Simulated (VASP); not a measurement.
Write the native input for VASP 6.6.1 that does the following.

```yaml
Task: single point
Functional: PBEsol
Potentials_or_basis: VASP PAW PBE potentials, release 64 (Al, Ga_d, P)
Cutoff: 520 eV
k_mesh: 8 × 8 × 6
Occupations: gaussian, width 0.05 eV
Spin: no spin polarisation
Dipole_correction: no
Further_INCAR_settings: ALGO = Normal; EDIFF = 1e-06; NBANDS = 21
```

The structure of AlGaP2 lies in POSCAR:

```
AlGaP2
1.0
    4.1554042655      0.0000000000      0.0000000000
    0.0000000000      4.1554042655      0.0000000000
    0.0000000000      0.0000000000      5.4556078100
Al Ga P
1 1 2
Direct
    0.5000000000      0.5000000000      0.5000000000
    0.0000000000      0.0000000000      0.0000000000
    0.0000000000      0.5000000000      0.2503912000
    0.5000000000      0.0000000000      0.7496088000
```

The cell comes from a database or a generator and needn't be the stable form of this composition.

The cell isn't the ideal one: strain +0.0750 x Voigt [1, 1, 0, 0, 0, 0], atoms carried along.

One way to write it, as run:

INCAR

```
SYSTEM = AlGaP2
ALGO = Normal
EDIFF = 1E-6
ENCUT = 520
GGA = PS
ISIF = 2
ISMEAR = 0
LASPH = .True.
LCHARG = .False.
LREAL = .False.
LWAVE = .False.
NBANDS = 21
NELM = 100
PREC = Accurate
SIGMA = 0.05
```

KPOINTS

```
k-points
0
Gamma
  8 8 6
  0 0 0
```

Potentials or basis: VASP PAW PBE potentials, release 64 (Al, Ga_d, P).

Command:

```bash
$ cat potpaw_PBE.64/Al/POTCAR potpaw_PBE.64/Ga_d/POTCAR potpaw_PBE.64/P/POTCAR > POTCAR
$ mpirun -np 1 vasp_std > vasp.out
```

Results of the run:

- Pressure: -9.3 GPa
- Largest force: 0.061 eV/Å
- Band gap on the k mesh: 0.87 eV, direct

Caveat: the PAW data sets were made with another functional, which shifts forces and pressure a little.

It took 41 s on 1 thread of Intel(R) Xeon(R) 6975P-C (Granite Rapids) (shared host), peak memory 0.26 GiB.
